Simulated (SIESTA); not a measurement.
AlAs: equation of state with PBEsol

AlAs:

```
CELL_PARAMETERS angstrom
4.00239 0.00000 0.00000
-2.00120 3.46617 0.00000
0.00000 0.00000 6.57780
ATOMIC_POSITIONS crystal
As 0.66667 0.33333 0.87532
As 0.33333 0.66667 0.37532
Al 0.66667 0.33333 0.50068
Al 0.33333 0.66667 0.00068
```

Measurements of this composition are mostly on another form, of space group No. 216.

```json
{
  "Program": "SIESTA 5.4.2",
  "Task": "equation of state",
  "Functional": "PBEsol",
  "Potentials or basis": "PseudoDojo 0.4 standard (PBEsol files)",
  "Basis": "DZP (energy shift 0.003 Ry; two zetas on semicore shells)",
  "Grid cutoff": "500 Ry",
  "Energy shift": "0.003 Ry",
  "k mesh": "8 × 8 × 4",
  "Occupations": "fermi-dirac, width 0.05 eV",
  "Spin": "no spin polarisation"
}
```

```
Equilibrium volume                        : 23.10 Å³/atom
Bulk modulus at fixed shape and positions : 73 GPa
Pressure derivative of the bulk modulus   : 3.7
```

Energy against volume, from the lowest point:
```tsv
volume (Å³/atom)	energy (meV/atom)
21.445	30.30
21.901	15.25
22.357	5.50
22.813	0.56
23.270	0.00
23.726	3.37
24.182	10.48
```

All runs of the series together: 7 min on 1 thread of Arm Neoverse V2, with other jobs on the host.

Caveat: the cell was scaled at fixed shape and fractional positions, which overstates the stiffness of a crystal with free parameters, most of all of layers and chains; the basis of atomic orbitals isn't converged, which shifts pressures, moduli and gaps.
